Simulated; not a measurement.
# WO₃: Field gradients at the nuclei

The cell is a measured structure from the Crystallography Open Database (COD), ions relaxed with PBE at fixed cell.

Space group P6/mmm (No. 191); a = 7.2980, c = 3.8990 Å, γ = 120.00°.

| site | Wyckoff | site symmetry | x | y | z |
| --- | --- | --- | --- | --- | --- |
| W | 3f | mmm | 0.5000 | 0.0000 | 0.0000 |
| O4 | 3g | mmm | 0.5000 | 0.0000 | 0.5000 |
| O7 | 6l | mm2 | 0.2116 | 0.4231 | 0.0000 |

One atom of each set is listed.

The numbers come from a DFT calculation (PBE, plane waves and PAW, scalar-relativistic, 420 eV cutoff, Γ-centred 5×5×8 k-points, Fermi–Dirac smearing 0.02 eV).

C_Q = eQV_zz/h, which is 24.18 MHz for Q = 1 b and V_zz = 10²¹ V/m²; η = (V_xx − V_yy)/V_zz.

17O: I = 5/2, Q = -25.58 mb. Quadrupole moments are those of Pyykkö's year-2017 table.

```json
{"site": "W", "atoms": "3", "first shell": "6 O at 1.89–1.95 Å", "V_xx, V_yy, V_zz (10²¹ V/m²)": "-4.66, -14.23, 18.89", "η": "0.51", "C_Q (MHz)": "–"}
{"site": "O4", "atoms": "3", "first shell": "2 W at 1.95 Å, angle 180°", "V_xx, V_yy, V_zz (10²¹ V/m²)": "-2.18, -2.25, 4.43", "η": "0.02", "C_Q (MHz)": "-2.74"}
{"site": "O7", "atoms": "6", "first shell": "2 W at 1.89 Å, angle 150°", "V_xx, V_yy, V_zz (10²¹ V/m²)": "-0.86, -1.14, 2.00", "η": "0.14", "C_Q (MHz)": "-1.24"}
```

At O4 V_zz points along the line of its two bonds (within 1°). At O7 V_zz runs parallel to the line that joins its two neighbours (within 1°).

W has no stable isotope with a ground-state quadrupole moment in the table, so no C_Q is given.

At this cell the PBE pressure is 3.0 GPa (principal stresses up to 9 GPa in size), so it isn't the equilibrium cell of PBE. Without spin–orbit coupling the gradients at and beside W can be off by some per cent, at some sites by more.

The relaxation (2 steps) took 7.2 s of wall time (26 s of CPU time) and 0.69 GiB at its peak, on 4 threads of Arm Neoverse V2 (aarch64; 8 cores open to the job, memory cap 8.0 GiB, no GPU), a shared host with a load of 0.3 a core.
